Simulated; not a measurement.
# Random displacements in SiO2

Theory: DFT PBE, scalar-relativistic, plane waves, PAW. Cutoff 420 eV, Γ-centred 6×6×6 k-points, Gaussian smearing of 0.05 eV. No spin polarisation. Energies are free energies at this smearing, counted from the undisturbed cell; pressure is positive in compression.

Zero of the scan (relaxed at this level; this form isn't the usual structure):

```
CELL_PARAMETERS angstrom
-2.51337 2.51337 3.68939
2.51337 -2.51337 3.68939
2.51337 2.51337 -3.68939
ATOMIC_POSITIONS crystal
Si 0.00000 0.00000 0.00000
Si 0.75000 0.25000 0.50000
O 0.96701 0.62500 0.84201
O 0.37500 0.21701 0.34201
O 0.78299 0.12500 0.15799
O 0.87500 0.03299 0.65799
```

The atoms are displaced (Å, in the unstrained cell):

```
atom ux uy uz
 Si1   0.173   0.064  -0.173
 Si2  -0.043   0.039   0.018
  O3   0.130  -0.512  -0.100
  O4  -0.167   0.050   0.161
  O5  -0.038   0.204  -0.095
  O6  -0.055   0.155   0.190
```

The cell is not strained.

Question: What are the energy change, the stress and the forces?

Answer: ΔE = 665.7 meV/atom; stress (xx, yy, zz, yz, xz, xy; compression positive) (35.23, 6.17, 17.42, 8.93, -18.14, -4.86) GPa; gap on the mesh 4.33 eV.
```csv
atom,Fx (eV/Å),Fy,Fz
Si1,-12.69,2.76,14.18
Si2,4.12,4.35,-1.68
O3,-2.09,2.44,-0.35
O4,0.61,-5.94,-6.83
O5,7.56,-3.96,-4.10
O6,2.49,0.35,-1.23
```

Cost: 1 run of about 0.32 core-minutes, on Arm Neoverse V2 (shared hosts).